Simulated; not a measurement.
# Mg2Ge: relaxation of cell and atoms with PBE+D4

Crystal: Mg2Ge.

```
Ge Mg
1.0
     0.00000    3.18900    3.18900
     3.18900    0.00000    3.18900
     3.18900    3.18900    0.00000
Ge Mg
1 2
Direct
  0.00000 0.00000 0.00000
  0.75000 0.75000 0.75000
  0.25000 0.25000 0.25000
```

| Quantity | Value |
| --- | --- |
| Program | unnamed code |
| Task | relaxation of cell and atoms |
| Functional | PBE |
| Dispersion | D4 |
| Potentials or basis | built-in PAW |
| Cutoff | 420 eV (not typed: the program's choice for these potentials) |
| k mesh | 7 × 7 × 7 |
| Occupations | fermi-dirac, width 0.05 eV |
| Spin | no spin polarisation |

The relaxed volume is 21.37 Å³/atom, the relaxed cell is a = 4.493 Å, b = 4.493 Å, c = 4.493 Å, α = 60.00°, β = 60.00°, γ = 60.00° and the space group after relaxing (to 0.05 Å) is Fm-3m (No. 225). The energy gained by relaxing is 0.5 meV/atom and the ionic steps are 4. The pressure after relaxing is 0.0 GPa and the band gap on the k mesh is 0.27 eV, indirect (least direct gap 1.13 eV).

The path:
| step | energy change (eV) | largest force (eV/Å) | volume (Å³) |
| --- | --- | --- | --- |
| 1 | 0.0000 | 0.0000 | 64.86 |
| 2 | -0.0014 | 0.0000 | 63.96 |
| 3 | -0.0015 | 0.0000 | 64.12 |
| 4 | -0.0014 | 0.0000 | 64.12 |

Final structure:
```
Ge Mg
1.0
     0.00000    3.17683    3.17683
     3.17683    0.00000    3.17683
     3.17683    3.17683    0.00000
Ge Mg
1 2
Direct
  0.00000 0.00000 0.00000
  0.75000 0.75000 0.75000
  0.25000 0.25000 0.25000
```

Levels at points of the mesh, in eV from the valence-band top:
| k point | band 13 | band 14 | band 15 | band 16 | band 17 | band 18 | band 19 | band 20 | band 21 |
| --- | --- | --- | --- | --- | --- | --- | --- | --- | --- |
| (0.00, 0.00, 0.00) | -23.63 | -9.81 | 0.00 | 0.00 | 0.00 | 1.13 | 2.85 | 2.85 | 2.85 |

Run time: 8.1 s on 2 threads of Intel(R) Xeon(R) Platinum 8259CL CPU @ 2.50GHz (Skylake/Cascade Lake), on a shared host, peak memory 0.37 GiB.

Caveat: odd divisions of the mesh miss points on the zone boundary, where band edges often lie, so the gap on the mesh can be too wide; the plane-wave basis is chosen anew once the cell has moved, so the energies of steps on either side of that aren't comparable. A k mesh can miss the band edges.
